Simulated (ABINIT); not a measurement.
# SnPt in ABINIT: convergence with nband

SnPt:

```
Pt Sn
1.0
     4.10140    0.00000    0.00000
    -2.05070    3.55192    0.00000
     0.00000    0.00000    5.44050
Pt Sn
2 2
Direct
  0.00000 0.00000 0.50000
  0.00000 0.00000 0.00000
  0.66667 0.33333 0.75000
  0.33333 0.66667 0.25000
```

```yaml
Program: ABINIT 10.8.3 (patched build)
Task: single point
Functional: LDA
Potentials_or_basis: JTH PAW LDA v2.0
Cutoff: 599 eV
k_mesh: 8 × 8 × 5
Occupations: gaussian, width 0.05 eV
Spin: no spin polarisation
```

These are the settings of the first run; the series varies nband, with any setting tied to it.

Hardware: 1 thread of Arm Neoverse V2 (shared host).

Task: The values tried are 25, 26, 27, 29, 33, 39, loosest first. From which on does the energy stay within 1 meV/atom of the tightest run that finished?

Result: From 26 on.

```
nband  energy less the tightest run, at zero smearing (meV/atom)  pressure (GPa)  SCF cycles  CPU time (s)  peak memory (GiB)
   25                                                       6.18           -1.98          36           200               0.16
   26                                                       0.00           -2.02          33           190               0.16
   27                                                       0.00           -2.02          22           140               0.17
   29                                                       0.00           -2.02          21           150               0.17
   33                                                       0.00           -2.02          31           240               0.17
   39                                                       0.00           -2.02          17           170               0.18
```

Against the tightest run, the pressure stays within 0.1 GPa from 25 on. The tightest run that finished is the yardstick and may itself not be fully converged.

Spin-orbit coupling is left out, which matters for the levels of Pt.
